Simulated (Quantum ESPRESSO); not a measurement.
Runs of Quantum ESPRESSO 7.5 on TiSe. Symmetry: P6_3/mmc, No. 194, hexagonal system. The conventional cell has a = 3.559 Å, b = 3.559 Å, c = 6.220 Å, α = 90.00°, β = 90.00°, γ = 120.00°. Around Se (site symmetry -6m2) lie 6 Ti at 2.58 Å. Around Ti (site symmetry -3m) lie 6 Se at 2.58 Å. 

| level | U | mixing beta | gap on the mesh (eV) | pressure (GPa) |
| --- | --- | --- | --- | --- |
| PBE+U | Ti d U = 4 eV | 0.3 | none | 10.6 |
| PBE+U | Ti d U = 3 eV | 0.3 | none | (b) |
| PBE+U | Ti d U = 1 eV | 0.3 | none | 6.0 |
| PBE+U | Ti d U = 6 eV | 0.3 | none | (c) |
| PBE+U | Ti d U = 5 eV | 0.3 | none | 12.6 |
| PBE+U | Ti d U = 2 eV | 0.3 | none | 7.4 |
| PBE+U | Ti d U = 8 eV | 0.3 | none | (a) |
| PBE | - | 0.5 | none | 4.6 |

Alike in all rows: task single point; potentials or basis SSSP 1.3 efficiency PBE; no spin polarisation; cell as given; k mesh 9 × 9 × 5; cutoff (eV) 748; smearing fermi-dirac 0.05 eV.

Estimate the missing entries.

(a) 18.6; (b) 8.9; (c) 14.5.

Caveats: U without spin polarisation on a metal has little footing (some runs).

A k mesh can miss the band edges, and the runs leave out spin-orbit coupling on Se.

A gap of «none» marks a metal or a gap under the smearing width.

Wall times with 4 atoms in the input: PBE single point, 77 s; PBE+U single point (7 runs), 82 s to 2.1 min each. They ran on one thread of Arm Neoverse V1. Launch command of the longest: `OMP_NUM_THREADS=1 pw.x -in pw.in > pw.out`. This isn't a like-for-like benchmark. The hosts were shared with other jobs.
